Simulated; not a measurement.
**Ca2AsI: a single-point run**

The task is a single-point run on Ca2AsI. The structure is shown as the input types it.

Computed with an electronic-structure code (density functional or hybrid calculation with the settings of its input, plane waves (as first typed), unless a step's input says otherwise).

### Step 1. Starting point

It takes space group R-3m (No. 166, trigonal). The conventional cell has a = 4.383 Å, b = 4.383 Å, c = 22.372 Å, α = 90.00°, β = 90.00°, γ = 120.00°. Ca (site symmetry 3m) is surrounded by 3 As at 2.91 Å and 3 I at 3.41 Å. Around As (site symmetry -3m) lie 6 Ca at 2.91 Å. I (site symmetry -3m) has 6 Ca at 3.41 Å as nearest neighbours.

Coordinates:

```xyz
4
Lattice="2.1917 1.2654 7.4574 -2.1917 1.2654 7.4574 0.0000 -2.5308 7.4574" Properties=species:S:1:pos:R:3 pbc="T T T"
Ca    0.0000    0.0000    5.1711
Ca    0.0000    0.0000   17.2010
As    0.0000    0.0000   11.1860
I     0.0000    0.0000    0.0000
```

### Step 2. Input and run

Contents of input.yaml:

```yaml
crystal:
  lattice:
    - [2.1916970907, 1.2653769053, 7.4573618718]
    - [-2.1916970907, 1.2653769053, 7.4573618718]
    - [0.0, -2.5307538107, 7.4573618717]
  atoms:
    - { symbol: Ca, position: [0.2311409752, 0.2311409752, 0.2311409752] }
    - { symbol: Ca, position: [0.7688590248, 0.7688590248, 0.7688590248] }
    - { symbol: As, position: [0.5, 0.5, 0.5] }
    - { symbol: I, position: [0.0, 0.0, 0.0] }
kpoints:
  mp_grid: { grid: [6, 6, 6] }
hamiltonian:
  xc: r2scan
scf:
  occupations: { method: fixed }
  n_extra_bands: 5
  mixing: { beta: 0.005 }
  max_iter: 51
output:
  forces: true
  stress: true
  eigenvalues: true
```

The run is started by

```sh
dft run input.yaml --threads 4 --pin off --max-ram 3686MiB --backend cpu --events-out ev --progress --plain --runs-dir out
```

What happens when this is run?

The program finished normally. That alone doesn't make the input a sound one.

In the input, scf.mixing.beta is 0.005. What could go wrong: mixing too weak. Here it converged all the same; such a setting changes the road, not the converged state.

The test: delete scf.mixing.beta (the default then holds).

Run times: of two timed runs behind this (inputs of 4 atoms), the shorter needed 14 s of wall time and the longer 31 s, on 4 threads of Arm Neoverse N1. For example: r2SCAN single point, 14 s. The hosts were shared, so the times are rough. The program was a development build.
